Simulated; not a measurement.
Runs of the program on Li. Symmetry: Im-3m, No. 229, cubic system. The conventional cell has a = 3.509 Å, b = 3.509 Å, c = 3.509 Å, α = 90.00°, β = 90.00°, γ = 90.00°. Li (site symmetry m-3m) is surrounded by 8 Li at 3.04 Å.

| level | cutoff (eV) | pressure (GPa) |
| --- | --- | --- |
| PBEsol | 67 | -0.8 |
| PBE | 67 | -0.8 |
| r2SCAN | 67 | -0.3 |
| LDA | 68 | (a) |

Alike in all rows: task band structure; potentials or basis all-electron LAPW, scalar-relativistic; no spin polarisation; cell as given; k mesh 11 × 11 × 11; smearing fermi-dirac 0.05 eV; basis error allowed 0.001 eV/atom.

Task: Fill in the values left out.

Result: (a) -1.6.

Timing: 4 timed runs behind this needed 0.78 to 1.1 s of wall time each, on one thread of Arm Neoverse V2. The hosts were shared, so the times are rough. The program was a development build.
